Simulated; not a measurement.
# BaBrF (P4/nmm): settings compared, part 2 of 2

The steps go on from the part before.

## Step 3: Band structure, PBEsol

input.yaml reads:

```yaml
crystal:
  lattice:
    - [4.508, 0.0, 0.0]
    - [0.0, 4.508, 0.0]
    - [0.0, 0.0, 7.441]
  atoms:
    - { symbol: Ba, position: [0.0, 0.5, 0.8089] }
    - { symbol: Ba, position: [0.5, 0.0, 0.1911] }
    - { symbol: Br, position: [0.0, 0.5, 0.3503] }
    - { symbol: Br, position: [0.5, 0.0, 0.6497] }
    - { symbol: F, position: [0.5, 0.5, 0.0] }
    - { symbol: F, position: [0.0, 0.0, 0.0] }
hamiltonian:
  xc: pbesol
  pseudopotentials: { kind: paw }
kpoints:
  mp_grid: { grid: [6, 6, 4] }
  band_path:
    path:
      - [[0.0, 0.0, 0.0], [0.0, 0.5, 0.0], [0.5, 0.5, 0.0], [0.0, 0.0, 0.0], [0.0, 0.0, 0.5], [0.0, 0.5, 0.5], [0.5, 0.5, 0.5], [0.0, 0.0, 0.5]]
      - [[0.0, 0.5, 0.0], [0.0, 0.5, 0.5]]
      - [[0.5, 0.5, 0.0], [0.5, 0.5, 0.5]]
    npoints: 14
scf:
  occupations: { method: fermi_dirac, width: 0.05 }
  n_extra_bands: 15
output:
  forces: true
  stress: true
  eigenvalues: true
  fatbands: false
  write_density: true
  write_potential: true
  elf: true
  volumetric_format: npy
```

Potentials or basis: built-in PAW.

Command:

```console
> dft run input.yaml --threads 2 --pin off --max-ram 5632MiB --backend cpu --events-out ev --progress --plain --runs-dir out
```

The program printed:

```text
Warning: RAYON_NUM_THREADS=2 ignored (pool sized by the plan → 2); use --threads N
scf.n_extra_bands = 15 over 24 filled bands (N_el = 48.0): the run solves 39 bands
Engine: dft, aarch64-unknown-linux-gnu
Pseudopotentials: kind: paw
Pseudopotential: Ba, paw, valence charge 10, recommended cutoff 420 eV (normal), Ba.paw
Pseudopotential: Br, paw, valence charge 7, recommended cutoff 420 eV (normal), Br.paw
Pseudopotential: F, paw, valence charge 7, recommended cutoff 420 eV (normal), F.paw
Functional definition: PBEsol
  exchange = pbesol_x
  correlation = pbesol_c
Crystal: 6 atoms, lattice volume = 151.216 Å³
Basis set: ecut = 420 eV, 2977 PW (Γ), exchange–correlation on 64×64×100 points (8 copies of the dense FFT grid, shifted against one another)
Bands: 39, of which v1, the nominal top of the filled ones, is band 24 counted from 1 (23 counted from 0)
Symmetry: 16 space group operations
Space group: P4/nmm (ITA 129), of the structure as read, at distance tolerance 5.3e-5 Å
k-points: 30 of 144
Non-local potential: Ba, projectors of the file, l = 0: 3, l = 1: 2, l = 2: 2, l = 3: 2
Non-local potential: Br, projectors of the file, l = 0: 2, l = 1: 2, l = 2: 2
Non-local potential: F, projectors of the file, l = 0: 2, l = 1: 2, l = 2: 1
PAW form: soft (Blöchl's): semilocal exchange-correlation on the pseudo side does not see the compensation charge
PAW frozen core: Ba, regenerated for the run's functional, and the local potential with it (the file was generated under x = pbe(κ = 0.804, μ = 0.2195149727645171), c = pbe(β = 0.06672455060314922))
PAW frozen core: Br, regenerated for the run's functional, and the local potential with it (the file was generated under x = pbe(κ = 0.804, μ = 0.2195149727645171), c = pbe(β = 0.06672455060314922))
PAW frozen core: F, regenerated for the run's functional, and the local potential with it (the file was generated under x = pbe(κ = 0.804, μ = 0.2195149727645171), c = pbe(β = 0.06672455060314922))
PAW one-centre angular grid: Ba, 194 points (default); XC on 64 Gauss nodes
PAW one-centre angular grid: Br, 110 points (default); XC on 64 Gauss nodes
PAW one-centre angular grid: F, 110 points (default); XC on 64 Gauss nodes
Initial density: superposition of atomic densities (neutral atoms: chi_scale 0, normalization atom), corrected by the library's trained network
Initial wavefunctions: pseudopotential atomic-orbital guess
Functional: x = pbesol(κ = 0.804, μ = 0.12345679012345678), c = pbesol(β = 0.046)
SCF iter   1: F=—  HF=-18812.307886 eV  |F-HF|=—  |Δ(HF+E_count)|=         —  Δρ=7.53e-3  dr2=5.64e-2  ethr=1.77e-3  ⟨swp⟩=10.3  Hψ=7517  notcnv=0  defer=42
preconditioner: auto → Resta (q_TF=auto, 2.253 Å⁻¹)  ε∞=3.1  [insulator: Δε(μ)=4.676 eV  Ē_g=13.195 eV  σ=0.050 eV  W_gap=1.00  n_scr=36 (ndim 8)  ℏωp=19.1 eV  f_vac=0.003  D(μ)=0.00/eV (n_scr^D=0)  ε∞_Penn≈3.1]
SCF iter   2: F=—  HF=-18812.290552 eV  |F-HF|=—  |Δ(HF+E_count)|=   1.73e-2  Δρ=1.86e-3  dr2=4.64e-3  ethr=1.18e-4  ⟨swp⟩=2.1  Hψ=2262  notcnv=0  defer=236
SCF iter   3: F=—  HF=-18812.290040 eV  |F-HF|=—  |Δ(HF+E_count)|=   5.12e-4  Δρ=7.81e-4  dr2=1.18e-3  ethr=9.66e-6  ⟨swp⟩=2.1  Hψ=1280  notcnv=0  defer=236
SCF iter   4: F=—  HF=-18812.290178 eV  |F-HF|=—  |Δ(HF+E_count)|=   1.38e-4  Δρ=2.84e-4  dr2=7.96e-5  ethr=2.46e-6  ⟨swp⟩=2.0  Hψ=1273  notcnv=0  defer=236
SCF iter   5: F=—  HF=-18812.290187 eV  |F-HF|=—  |Δ(HF+E_count)|=   8.76e-6  Δρ=7.41e-5  dr2=1.22e-5  ethr=1.66e-7  ⟨swp⟩=2.2  Hψ=1528  notcnv=0  defer=236
SCF iter   6: F=—  HF=-18812.290187 eV  |F-HF|=—  |Δ(HF+E_count)|=   6.05e-7  Δρ=1.01e-5  dr2=1.79e-7  ethr=2.54e-8  ⟨swp⟩=2.1  Hψ=1460  notcnv=0  defer=236
SCF iter   7: F=-18812.290188 eV  HF=-18812.290188 eV  |F-HF|=3.61e-9  |Δ(HF+E_count)|=   2.20e-7  Δρ=3.03e-6  dr2=1.66e-8  ethr=2.08e-10  ⟨swp⟩=20.7  Hψ=11095  notcnv=0
SCF 1 converged in 7 iterations: F = -18812.290188 eV  dr2 = 1.66e-8
NSCF: frozen V_eff on 129 k-points
SCF converged after 7 iterations
Free energy (F): -18812.290188 eV
Harris-Foulkes:  -18812.290188 eV  (|F-HF|=3.61e-9)
Internal energy: -18812.290188 eV  (E = F + TS)
E sigma→0 (E₀):  -18812.290188 eV
Fermi energy:    7.176493 eV
--- Per-component energies (eV) ---
  E_band       = -167.437830
  E_kinetic    = 1018.034890
  E_local      = -2537.740768  (includes V_loc(G=0)·N_el)
  E_nonlocal   = 404.775811
  E_hartree    = 930.772977
  E_xc         = -1017.256006
  E_vxc        = -685.808210  (∫ρ·V_xc dr)
  E_paw        = -15073.315944  (= ΣΔE_a)
  E_vpaw       = -228.247143  (= ΣTr[D̂ρ^β])
  E_aug_tail   = 0.004058  (compensation charges beyond the density's cutoff)
  E_ewald      = -2538.137498
  E_core_change = 0.572292  (= ΣΔE_core)
  E_smearing   = -0.000000  (= −TS)
  E_closure    = 0.000000  (closes the sum)
  Σ components = -18812.290188   (vs F -18812.290188, Δ=0.00e0)
--- Forces (eV/Å), atoms counted from 1 ---
  atom   1  Ba     0.00000000     0.00000000     0.06549248
  atom   2  Ba    -0.00000000     0.00000000    -0.06549248
  atom   3  Br    -0.00000000     0.00000000     0.00387318
  atom   4  Br     0.00000000     0.00000000    -0.00387318
  atom   5  F     -0.00000000     0.00000000     0.00000000
  atom   6  F      0.00000000     0.00000000    -0.00000000
  max |Σ_I F_I| component: 1.39e-17 eV/Å
--- Stress (GPa, compression-positive) ---
       -1.324841       0.000000      -0.000000
        0.000000      -1.324841       0.000000
       -0.000000       0.000000      -1.123659
  P = ⅓ Tr σ = -1.2578 GPa (-12.578 kbar)
--- Band table (eV; the first three rows and the last of 30) ---
  k-point 0: bands = ["-20.2926", "-20.1215", "-16.1214", "-16.1156", "-8.0577", "-7.6869", "-5.5403", "-5.5403", "-5.2605", "-5.2560", "-5.2560", "-5.1286", "1.7253", "1.8536", "1.9254", "1.9254", "2.4059", "2.4059", "3.5049", "3.9442", "3.9442", "4.7110", "4.7555", "4.7555", "9.4785", "9.9658", "10.7726", "11.0667", "11.1619", "11.8772", "12.1428", "12.5827", "12.7830", "12.7830", "13.2522", "13.2522", "14.5444", "14.5708", "14.6344"]
  k-point 1: bands = ["-20.2911", "-20.1230", "-16.1214", "-16.1156", "-8.0770", "-7.6757", "-5.5346", "-5.5346", "-5.2624", "-5.2624", "-5.2507", "-5.1100", "1.6910", "1.8520", "1.9323", "1.9323", "2.3846", "2.3846", "3.5573", "3.9944", "3.9944", "4.4633", "4.7249", "4.7249", "9.6568", "10.3947", "10.7509", "11.2051", "11.2277", "12.0115", "12.1894", "12.3154", "12.8366", "12.8366", "13.1811", "13.1811", "14.3882", "14.6808", "14.9302"]
  k-point 2: bands = ["-20.2896", "-20.1246", "-16.1213", "-16.1156", "-8.0949", "-7.6658", "-5.5285", "-5.5285", "-5.2692", "-5.2692", "-5.2402", "-5.0920", "1.6553", "1.8510", "1.9397", "1.9397", "2.3631", "2.3631", "3.6695", "4.0488", "4.0488", "4.1733", "4.6896", "4.6896", "10.0988", "10.1880", "10.9511", "11.3180", "11.5017", "11.8614", "12.3224", "12.6913", "12.9740", "12.9740", "13.0179", "13.0179", "13.7888", "14.6442", "14.8266"]
  k-point 29: bands = ["-20.1206", "-20.1206", "-16.2635", "-16.2635", "-7.8032", "-7.8032", "-5.5510", "-5.5510", "-5.4355", "-5.4355", "-5.2608", "-5.2608", "1.7068", "1.7068", "2.3562", "2.3562", "2.4654", "2.4654", "3.2340", "3.2340", "4.1374", "4.1374", "4.4388", "4.4388", "11.5863", "11.5863", "11.8126", "11.8126", "12.8011", "12.8011", "12.8603", "12.8603", "13.7844", "13.7844", "13.9362", "13.9362", "13.9719", "13.9719", "14.6216"]
```

It took 15 s on 2 threads of Arm Neoverse V2, shared host; peak memory 0.65 GiB.

What came out:

```yaml
Free_energy: -18812.2902 eV
Pressure: -1.3 GPa
Largest_force: 0.065 eV/Å
Band_gap_on_the_k_mesh: 4.72 eV, direct
Band_gap_along_the_path: 4.72 eV, direct
```

Forces in eV/Å, atoms in the order of the input:
```
Ba   0.000  0.000  0.065
Ba   0.000  0.000 -0.065
Br   0.000  0.000  0.004
Br   0.000  0.000 -0.004
F    0.000  0.000  0.000
F    0.000  0.000  0.000
```

Stress tensor (GPa, compression positive):
```
-1.32  0.00  0.00
 0.00 -1.32  0.00
 0.00  0.00 -1.12
```

Levels at the corners of the path, in eV from the valence-band top:
```
point  band 21  band 22  band 23  band 24  band 25  band 26  band 27  band 28
    Γ    -0.81    -0.04     0.00     0.00     4.72     5.21     6.02     6.31
    X    -0.69    -0.69    -0.34    -0.34     5.80     5.80     6.28     6.28
    M    -0.68    -0.68    -0.32    -0.32     6.19     6.19     6.74     6.74
    Γ    -0.81    -0.04     0.00     0.00     4.72     5.21     6.02     6.31
    Z    -0.71    -0.58    -0.07    -0.07     5.34     5.43     6.20     6.56
    R    -0.65    -0.65    -0.30    -0.30     6.03     6.03     7.06     7.06
    A    -0.62    -0.62    -0.32    -0.32     6.83     6.83     7.06     7.06
    Z    -0.71    -0.58    -0.07    -0.07     5.34     5.43     6.20     6.56
    X    -0.69    -0.69    -0.34    -0.34     5.80     5.80     6.28     6.28
    R    -0.65    -0.65    -0.30    -0.30     6.03     6.03     7.06     7.06
    M    -0.68    -0.68    -0.32    -0.32     6.19     6.19     6.74     6.74
    A    -0.62    -0.62    -0.32    -0.32     6.83     6.83     7.06     7.06
```

Caveat: spin-orbit coupling is left out, which moves the levels of the heavy elements; the PAW data sets come from PBE, with cores solved anew for the run's functional, which leaves a small shift of forces and pressure. Expect the measured gap to be larger: semilocal functionals such as PBEsol lack the derivative discontinuity.

## Step 4: Band structure, r2SCAN

Edit input.yaml of step 3 so:

```diff
@@ -13,3 +13,3 @@
 hamiltonian:
-  xc: pbesol
+  xc: r2scan
   pseudopotentials: { kind: paw }
@@ -31,5 +31 @@
   fatbands: false
-  write_density: true
-  write_potential: true
-  elf: true
-  volumetric_format: npy
```

Command:

```console
> dft run input.yaml --threads 2 --pin off --max-ram 5632MiB --backend cpu --events-out ev --progress --plain --runs-dir out
```

Wall time 26 s (2 threads of Arm Neoverse V2, shared host); peak memory 0.89 GiB.

It converged, with:

```
Free energy             : -19148.9928 eV
Pressure                : 0.5 GPa
Largest force           : 0.019 eV/Å
Band gap on the k mesh  : 5.38 eV, direct
Band gap along the path : 5.38 eV, direct
```

Forces on the atoms (eV/Å):
```
Ba   0.000  0.000  0.006
Ba   0.000  0.000 -0.006
Br   0.000  0.000 -0.019
Br   0.000  0.000  0.019
F    0.000  0.000  0.000
F    0.000  0.000  0.000
```

Levels at the corners of the path, in eV from the valence-band top:
```csv
point,band 22,band 23,band 24,band 25,band 26,band 27
Γ,-0.04,0.00,0.00,5.38,6.24,6.72
X,-0.68,-0.32,-0.32,6.52,6.52,6.99
M,-0.66,-0.31,-0.31,6.94,6.94,7.46
Γ,-0.04,0.00,0.00,5.38,6.24,6.72
Z,-0.52,-0.06,-0.06,6.03,6.06,7.14
R,-0.64,-0.29,-0.29,6.75,6.75,7.79
A,-0.61,-0.30,-0.30,7.56,7.56,7.86
Z,-0.52,-0.06,-0.06,6.03,6.06,7.14
X,-0.68,-0.32,-0.32,6.52,6.52,6.99
R,-0.64,-0.29,-0.29,6.75,6.75,7.79
M,-0.66,-0.31,-0.31,6.94,6.94,7.46
A,-0.61,-0.30,-0.30,7.56,7.56,7.86
```

Caveat: spin-orbit coupling is left out, which moves the levels of the heavy elements; the PAW data sets come from PBE, with cores solved anew for the run's functional, which leaves a small shift of forces and pressure. r2SCAN opens gaps a little over a GGA but as a rule still falls short of measured ones.

## Step 5: The runs side by side

| level | cutoff (eV) | gap on the mesh (eV) | pressure (GPa) | largest force (eV/Å) |
| --- | --- | --- | --- | --- |
| LDA | 420 | 4.63 | -3.4 | 0.20 |
| PBEsol | 420 | 4.72 | -1.3 | 0.07 |
| r2SCAN | 500 | 5.38 | 0.5 | 0.02 |

Alike in all rows: task band structure; potentials or basis built-in PAW; no spin polarisation; cell as given; k mesh 6 × 6 × 4; smearing fermi-dirac 0.05 eV.

On the cell as given the gap runs from 4.63 eV (LDA) to 5.38 eV (r2SCAN). The pressure there spans -3.4 GPa (LDA) to 0.5 GPa (r2SCAN); a positive pressure means that this level wants a larger cell, a negative one a smaller.

Caveats: spin-orbit coupling is left out, which moves the levels of the heavy elements; the PAW data sets come from PBE, with cores solved anew for the run's functional, which leaves a small shift of forces and pressure.

Absolute energies hang on the potentials; compare differences alone.
